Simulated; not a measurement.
Predict the output of the script below (Python API).

`gese_kconv.py`:
```python
import dft as az
import matplotlib.pyplot as plt


def main() -> None:
    structure = (
        az.Lattice.fcc(5.61691)
        .space_group(225)
        .atom("Ge", (0.0, 0.0, 0.0))
        .atom("Se", (0.5, 0.0, 0.0))
        .primitive()
    )

    calc = structure.calculation().occupations("Fixed").functional("PBEsol").basis(450).band_table()

    rows = []
    for value in [1.0, 0.6, 0.4, 0.3]:
        summary = calc.kpoints(spacing=value).run(threads=1, backend="cpu").report
        rows.append((value, summary["free_energy_ev"] / len(summary["lattice"]["sites"]), summary["n_iterations"], summary["gap_by_band_count_ev"], summary["n_kpoints"]))

    print("spacing (1/A)   F/atom (eV)    iterations  gap by band count (eV)      k-points")
    for row in rows:
        print(f"{str(row[0]):>12s}  {row[1]:12.5f}  {row[2]:12d}  {row[3]:22.3f}  {row[4]:12d}")

    for row in rows[:-1]:
        shift = 1000 * (row[1] - rows[-1][1])
        print(f"{row[0]}: {shift:+.2f} meV/atom" + ("  (within 2 meV)" if abs(shift) < 2 else ""))
    plt.figure(figsize=(4.5, 3))
    plt.plot([str(row[0]) for row in rows], [1000 * (row[1] - rows[-1][1]) for row in rows], "o-")
    plt.xlabel("spacing (1/A)")
    plt.ylabel("F - F(last) (meV/atom)")
    plt.tight_layout()
    plt.savefig("kconv.png", dpi=100)


if __name__ == "__main__":
    main()
```

```console
$ python gese_kconv.py
spacing (1/A)   F/atom (eV)    iterations  gap by band count (eV)      k-points
         1.0   -4838.04650             7                   0.264             3
         0.6   -4839.09758             6                   0.188             8
         0.4   -4839.09541             6                   1.024            10
         0.3   -4839.09248             6                   0.832            20
1.0: +1045.98 meV/atom
0.6: -5.10 meV/atom
0.4: -2.93 meV/atom
```

What to keep in mind:
- Along an axis with an odd division the mesh misses the point at one half; a gap read on a finite mesh is an upper bound on this functional's gap.
- Semilocal gaps usually lie well under measured ones.
- This cell is a computed structure, which may not be the phase found in nature.
- Gaps and levels are Kohn-Sham values on a finite set of k-points, without spin-orbit coupling.
- Shifts are counted from the finest mesh, which is itself no proven limit.
- Processor time in the engine: 2.6 s on 1 thread of Intel(R) Xeon(R) Processor @ 2.30GHz, with other jobs on the host, peak memory 0.53 GiB.
